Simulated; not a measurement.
Runs of the program on LuH2. It takes space group Fm-3m (No. 225, cubic). Conventional cell: a = 5.033 Å, b = 5.033 Å, c = 5.033 Å, α = 90.00°, β = 90.00°, γ = 90.00°. Lu (site symmetry m-3m) is surrounded by 8 H at 2.18 Å. H (site symmetry -43m) has 4 Lu at 2.18 Å as nearest neighbours.

| task | level | potentials or basis | k mesh | cutoff (eV) | smearing | basis error allowed | mesh quality | gap on the mesh (eV) | pressure (GPa) | V0 of scaled cells (Å³/atom) | B0 (GPa) |
| --- | --- | --- | --- | --- | --- | --- | --- | --- | --- | --- | --- |
| single point | PBEsol | all-electron LAPW, scalar-relativistic | 5 × 5 × 5 | 234 | fermi-dirac 0.03 eV | 0.002 eV/atom | coarse | none | (a) | - | - |
| band structure | r2SCAN | all-electron LAPW, scalar-relativistic | 9 × 9 × 9 | 235 | fermi-dirac 0.05 eV | 0.002 eV/atom | not flagged | - | -2.2 | - | - |
| equation of state | r2SCAN | all-electron LAPW, scalar-relativistic | 9 × 9 × 9 | - | fermi-dirac 0.05 eV | 0.002 eV/atom | not flagged | - | - | 10.37 | (b) |
| density of states | PBEsol | all-electron PAW datasets made for the crystal | 9 × 9 × 9 | 360 | fermi-dirac 0.05 eV | - | not flagged | none | -4.0 | - | - |
| single point | PBEsol | all-electron LAPW, scalar-relativistic | 9 × 9 × 9 | 258 | fermi-dirac 0.05 eV | 0.001 eV/atom | not flagged | none | -4.0 | - | - |
| band structure | PBEsol | all-electron LAPW, scalar-relativistic | 9 × 9 × 9 | 234 | fermi-dirac 0.05 eV | 0.002 eV/atom | not flagged | - | -4.0 | - | - |
| band structure | LDA | all-electron LAPW, scalar-relativistic | 9 × 9 × 9 | 233 | fermi-dirac 0.05 eV | 0.002 eV/atom | not flagged | - | -6.8 | - | - |
| equation of state | PBEsol | all-electron LAPW, scalar-relativistic | 9 × 9 × 9 | - | fermi-dirac 0.05 eV | 0.001 eV/atom | not flagged | - | - | 10.16 | 98 |

Alike in all rows: no spin polarisation; cell as given.

Problem. Fill in the values left out.

Solution. (a) -3.9; (b) 97.

Caveats: some runs use coarse meshes; the k mesh is thin for a metal, which can move the energy by tens of meV per atom (some runs); the program warned that the printed levels may be off, so bands, gaps and densities of states are rough (some runs).

A k mesh can miss the band edges, and the runs leave out spin-orbit coupling on Lu.

A gap of «none» marks a metal or a gap under the smearing width.

Not every run made on this cell is shown here.

Timing: 8 timed runs behind this (inputs of 3 atoms) took 1.7 to 30 s of wall time each (median 6.8 s), on 2 threads of Arm Neoverse V1 or Arm Neoverse V2. Of these: PBEsol single point (2 runs), 1.7 to 3.6 s each; LDA band structure, 6.6 s; PBEsol band structure, 7 s; r2SCAN band structure, 10 s; PBEsol equation of state, 24 s; r2SCAN equation of state, 30 s. The times give a sense of scale, and aren't a controlled comparison. The hosts were shared, so the times are rough. The program was a development build.
